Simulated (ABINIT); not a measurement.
Runs of ABINIT 10.8.3 (patched build) on TiAu. The structure is hexagonal, space group P-6m2 (No. 187). Conventional cell: a = 2.986 Å, b = 2.986 Å, c = 4.554 Å, α = 90.00°, β = 90.00°, γ = 120.00°. Au (site symmetry -6m2) is surrounded by 6 Ti at 2.86 Å and 6 Au at 2.99 Å. Ti (site symmetry -6m2) has 6 Au at 2.86 Å and 6 Ti at 2.99 Å as nearest neighbours. Measurements of this composition are mostly on another form, of space group No. 51.

```tsv
task	level	potentials or basis	cutoff (eV)	fine-grid cutoff	gap on the mesh (eV)	pressure (GPa)
single point	WC	JTH PAW PBE v2.0	653	1251.72 eV	none	-6.3
single point	SCAN	JTH PAW PBE v2.0	653	1251.72 eV	none	-3.4
single point	LDA	JTH PAW PBE v2.0	653	1251.72 eV	none	(a)
single point	PBEsol	PseudoDojo NC SR PBEsol v0.4.1 standard	1143	-	none	-7.4
```

Alike in all rows: no spin polarisation; cell as given; k mesh 10 × 10 × 6; smearing fermi-dirac 0.05 eV.

Question: Estimate the missing entries.

Answer: (a) -11.0.

Caveats: the PAW data sets were made with another functional, which shifts forces and pressure a little (some runs).

A k mesh can miss the band edges, and the runs leave out spin-orbit coupling on Au.

A gap of «none» marks a metal or a gap under the smearing width.

The runs don't all hold the same shells in valence.

Runs at the PBE level aren't shown here.

Wall-clock times with 2 atoms in the input: WC single point, 86 s; LDA single point, 89 s; PBEsol single point, 2.2 min; SCAN single point, 3.6 min. They ran on one thread of Arm Neoverse V1 or Arm Neoverse V2. Launch command: `abinit run.abi > log 2>&1`. Each time covers all that its run computed. The hosts were shared, so the times are rough.
